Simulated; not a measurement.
## GdIn: convergence with smearing width

Input of the first run (smearing width 0.3 eV); the others differ in this setting and in those tied to it:

The input input.yaml:

```yaml
crystal:
  lattice:
    - [3.83, 0.0, 0.0]
    - [0.0, 3.83, 0.0]
    - [0.0, 0.0, 3.83]
  atoms:
    - { symbol: Gd, position: [-0.0026, 0.005202, -0.010674], spin: 7.0 }
    - { symbol: In, position: [0.507605, 0.502485, 0.496155] }
hamiltonian:
  xc: lda
  pseudopotentials: { kind: paw }
magnetization:
  spin_polarized: true
kpoints:
  mp_grid: { grid: [5, 5, 5] }
scf:
  occupations: { method: methfessel_paxton, width: 0.3 }
output:
  forces: true
  stress: true
  eigenvalues: true
```

Potentials or basis: built-in PAW.

Launch:

```sh
$ dft run input.yaml --threads 2 --pin off --max-ram 5632MiB --backend cpu --events-out ev --progress --plain --runs-dir out
```

The cell isn't the ideal one: atoms moved at random, drawn with an rms of 0.05 Å.

Hardware: 2 threads of Intel(R) Xeon(R) 6975P-C (Granite Rapids) (shared host).

| smearing width | energy less the tightest run, at zero smearing (meV/atom) | pressure (GPa) | largest force (eV/Å) | absolute moment (μB) | SCF cycles | CPU time (s) | peak memory (GiB) |
| --- | --- | --- | --- | --- | --- | --- | --- |
| 0.3 eV | 8.21 | -5.63 | 0.109 | 7.21 | 18 | 15 | 0.54 |
| 0.2 eV | -4.44 | -5.73 | 0.110 | 7.25 | 27 | 20 | 0.54 |
| 0.15 eV | -1.05 | -5.31 | 0.113 | 7.22 | 13 | 13 | 0.54 |
| 0.1 eV | -0.70 | -5.28 | 0.115 | 7.24 | 12 | 11 | 0.54 |
| 0.05 eV | -0.31 | -5.32 | 0.114 | 7.26 | 12 | 12 | 0.53 |
| 0.025 eV | -0.15 | -5.32 | 0.114 | 7.26 | 12 | 11 | 0.54 |
| 0.01 eV | -0.04 | -5.32 | 0.114 | 7.26 | 11 | 11 | 0.54 |
| 0.005 eV | 0.00 | -5.32 | 0.114 | 7.26 | 11 | 11 | 0.54 |

Against the tightest run, the energy stays within 1 meV/atom from 0.1 eV on; the pressure stays within 0.1 GPa from 0.15 eV on; the largest force stays within 0.005 eV/Å from 0.2 eV on; the absolute moment stays within 0.02 μB from 0.05 eV on. Narrower smearing needs a denser k mesh, so at a fixed mesh the narrowest width isn't the most accurate. The tightest run that finished is the yardstick and may itself not be fully converged.

Caveat, for the tightest run too: spin-orbit coupling is left out, which moves the levels of the heavy elements; without U or exact exchange the f levels are misplaced, which can shift volumes; the PAW data sets come from PBE, with cores solved anew for the run's functional, which leaves a small shift of forces and pressure. The state reached can hang on the start; a lower one may exist.
